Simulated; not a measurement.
CsCrBr3 single point

The input, for the program (plane waves, PAW):

```yaml
crystal:
  lattice:
    - [3.810825, 6.600542, 0.0]
    - [-3.810825, 6.600542, 0.0]
    - [0.0, 0.0, 6.534852]
  atoms:
    - { symbol: Br, position: [0.1614, 0.6772, 0.2715] }
    - { symbol: Br, position: [0.3228, 0.8386, 0.7715] }
    - { symbol: Br, position: [0.1614, 0.1614, 0.2715] }
    - { symbol: Br, position: [0.8386, 0.3228, 0.7715] }
    - { symbol: Br, position: [0.6772, 0.1614, 0.2715] }
    - { symbol: Br, position: [0.8386, 0.8386, 0.7715] }
    - { symbol: Cr, position: [0.0, 0.0, 0.9954] }
    - { symbol: Cr, position: [0.0, 0.0, 0.4954] }
    - { symbol: Cs, position: [0.3333, 0.3334, 0.75] }
    - { symbol: Cs, position: [0.6666, 0.6667, 0.25] }
  symmetry: { tolerance: 0.0003 }
kpoints:
  mp_grid: { grid: [2, 2, 2], shift: [0, 0, 0] }
magnetization:
  spin_polarized: false
scf:
  occupations: { method: fermi_dirac }
hamiltonian:
  pseudopotentials: { kind: paw }
  xc: pbe0
basis:
  ecutwfc: 420
  fft_grid_basis: typed
output:
  forces: true
  stress: true
  eigenvalues: true
  bader: true
  populations: true
  elf: true
  write_potential: true
  volumetric_format: npy
  dos:
    e_range: [-12, 8]
    de: 0.05
    projected: { site_lists: { Br: [Br], Cr: [Cr], Cs: [Cs] } }
    method: { smearing: { sigma: 0.1, scheme: gaussian } }
```

Output (shortened):

```
SCF iter   1: F=—  Δρ=4.47e-3  dr2=3.01e-2  reapply=1
SCF iter   2: F=—  Δρ=2.37e-3  dr2=7.30e-3  defer=2
SCF iter   3: F=—  Δρ=1.09e-3  dr2=1.54e-3  defer=1
SCF iter   4: F=—  Δρ=2.27e-4  dr2=1.15e-4  defer=1
SCF iter   5: F=—  Δρ=1.11e-4  dr2=6.41e-5  defer=2
SCF iter   6: F=—  Δρ=4.37e-5  dr2=1.66e-5  defer=2
SCF iter   7: F=—  Δρ=1.46e-5  dr2=3.31e-6  defer=2
SCF iter   8: F=—  Δρ=5.97e-6  dr2=2.25e-7  defer=2
SCF iter   9: F=—  Δρ=3.94e-6  dr2=8.46e-8  defer=2
SCF iter  10: F=—  Δρ=1.30e-6  dr2=7.77e-9  defer=2
…
SCF iter  10: F=-34821.3169 eV  Δρ=1.70e-5  dr2=1.03e-6
hybrid outer 7: dexx = +1.645e-2 eV, tail = 6.80e-4 eV, Δε = 6.51e-2 eV (about 2.29e-2 eV left of the loop's levels), ΔF = 3.79e-2 eV/Å (tail 1.38e-2)
SCF iter   1: F=—  Δρ=1.52e-5  dr2=5.29e-7
SCF iter   2: F=—  Δρ=9.92e-6  dr2=1.35e-7  defer=1
SCF iter   3: F=—  Δρ=6.73e-6  dr2=4.53e-8  defer=5
SCF iter   4: F=—  Δρ=1.52e-6  dr2=3.54e-9  defer=7
SCF iter   5: F=—  Δρ=4.13e-7  dr2=8.26e-10  defer=6
SCF iter   6: F=—  Δρ=2.36e-7  dr2=2.01e-10 (applied; sched 1.00e-12)
SCF iter   7: F=-34821.3169 eV  Δρ=7.36e-8  dr2=1.73e-11 (applied; sched 1.00e-12)
hybrid outer 8: dexx = +7.437e-7 eV, tail = 1.29e-8 eV, Δε = 3.76e-3 eV (about 2.08e-4 eV left of the loop's levels), ΔF = 8.56e-4 eV/Å (tail 2.43e-4)
Free energy (F): -34821.3169 eV
Frozen-core exchange: fock
Harris-Foulkes:  -34821.3169 eV  (|F-HF|=1.46e-11)
Internal energy: -34821.3169 eV  (E = F + TS)
E sigma→0 (E₀):  -34821.3169 eV
Entropy (-TS):    0.0000 eV (-0.002 meV/atom)
Fermi energy:    4.9693 eV
--- Per-component energies (eV) ---
  E_band       = -1026.3502
  E_kinetic    = 1763.5657
  E_local      = -7629.8711  (includes V_loc(G=0)·N_el)
  E_nonlocal   = 646.5840
  E_hartree    = 3099.6359
  E_xc         = -1693.6380
  E_vxc        = -944.8177  (∫ρ·V_xc dr)
  E_exx        = -260.7459  (= α·E_x^exact, valence–valence)
  E_paw        = -26282.2810  (= ΣΔE_a)
  E_vpaw       = -539.5921  (= ΣTr[D̂ρ^β])
  E_aug_tail   = 0.0006  (compensation charges beyond the density's cutoff)
  E_ewald      = -4461.7934
  E_core_change = -2.7739  (= ΣΔE_core)
  E_smearing   =  0.0000  (= −TS)
--- Forces (eV/Å), atoms counted from 1 ---
  atom   1  Br    -0.5141     0.2968    -0.0967
  atom   2  Br    -0.5141    -0.2968    -0.0967
  atom   3  Br     0.0000    -0.5936    -0.0967
  atom   4  Br     0.5141    -0.2968    -0.0967
  atom   5  Br     0.5141     0.2968    -0.0967
  atom   6  Br     0.0000     0.5936    -0.0967
  atom   7  Cr     0.0000     0.0000     0.2547
  atom   8  Cr     0.0000     0.0000     0.2547
  atom   9  Cs     0.0000     0.0000     0.0355
  atom  10  Cs     0.0000     0.0000     0.0355
--- Stress (GPa, compression-positive) ---
       -1.2438       0.0000       0.0000
        0.0000      -1.2438       0.0000
        0.0000       0.0000      -2.0350
  P = ⅓ Tr σ = -1.5076 GPa (-15.076 kbar)
--- Löwdin populations: 10 sites ---
  site symbol       q [e]
     0     Br      7.4268
     1     Br      7.4268
     2     Br      7.4268
     3     Br      7.4268
     4     Br      7.4268
     5     Br      7.4268
     6     Cr     13.2646
     7     Cr     13.2646
     8     Cs      8.2722
     9     Cs      8.2722
  spilling = 0.0042 (of n_electrons = 88.0000)
```

Origin: a database entry at a rescaled volume. Caveats: the exchange threshold is loose for a stress; the SCF threshold is loose for a stress; no spin polarisation, so a magnetic state may lie lower; hybrid functional on a coarse k mesh.

Timing: the run behind this (10 atoms in its input) took 2.5 min (wall time) on 2 threads (processor not recorded). The program was a development build.
